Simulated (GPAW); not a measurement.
Runs of GPAW 26.7.0 on AlN. It takes space group P6_3mc (No. 186, hexagonal). Conventional cell: a = 3.113 Å, b = 3.113 Å, c = 4.981 Å, α = 90.00°, β = 90.00°, γ = 120.00°. Al (site symmetry 3m) has 4 N at 1.89 Å as nearest neighbours. Around N (site symmetry 3m) lie 4 Al at 1.89 Å. 

```csv
task,level,potentials or basis,cell,k mesh,cutoff (eV),smearing,eigensolver,maxiter,optimizer,fmax,max steps,other keys,gap on the mesh (eV),pressure (GPa),relaxed volume (Å³/atom),largest force (eV/Å)
relaxation of cell and atoms,OLYP+D3,"PAW data sets generated in the run's folder for this functional, pw",relaxed,7 × 7 × 4,800,fermi-dirac 0.05 eV,davidson,150,BFGS,0.02 eV/Å,60,-,(a),0.0,10.24,-
energy-loss spectrum,LDA,"the program's PAW data sets (release 1.2.1) made for this functional, pw",as given,8 × 8 × 5,600,fermi-dirac 0.001 eV,-,150,-,-,-,-,4.25,-,-,-
relaxation of cell and atoms,rSCAN+D4,"GPAW PAW data sets (gpaw-data 1.2.1), pw",relaxed,7 × 7 × 4,800,fermi-dirac 0.05 eV,-,150,BFGS,0.05 eV/Å,40,-,5.06,0.0,(b),0.01
Wannier functions,WC,"PAW data sets generated in the run's folder for this functional, pw",as given,10 × 10 × 6,800,fermi-dirac 0.05 eV,-,60,-,-,-,"several, not listed",4.16,0.9,-,0.13
single point,LDA,"the program's PAW data sets (release 1.2.1) made for this functional, pw",as given,8 × 8 × 5,600,fermi-dirac 0.05 eV,-,80,-,-,-,-,4.25,-10.6,-,0.12
optical spectrum,LDA,"the program's PAW data sets (release 1.2.1) made for this functional, pw",as given,8 × 8 × 5,600,fermi-dirac 0.001 eV,-,150,-,-,-,-,4.25,-,-,-
```

Alike in all rows: no spin polarisation.

Q: Estimate the missing entries.

A: (a) 4.50; (b) 10.28.

Caveats: the real-space grid changes only in steps as the cell moves (some runs); the highest transitions drop out of the frequency grid (some runs); an odd mesh through Γ misses points on the zone boundary, where band edges often lie (some runs); the PAW data sets were made with another functional, which shifts forces and pressure a little (some runs); the cutoff is short for stress and forces, so pressures can be off by a GPa or more (some runs); the long-wavelength limit can be off by a per cent or two (some runs); independent-particle spectra lack excitons (some runs).

Runs at the PBE level aren't shown here.

Time and hardware: 6 timed runs behind this (inputs of 4 atoms) took 16 s to 12 min of wall time each (median 5.8 min), on one thread of Arm Neoverse V1 or Arm Neoverse V2. Of these: LDA single point, 16 s; OLYP+D3 cell relaxation, 82 s; rSCAN+D4 cell relaxation, 12 min. This isn't a like-for-like benchmark. The hosts were shared with other jobs, which can slow a run.
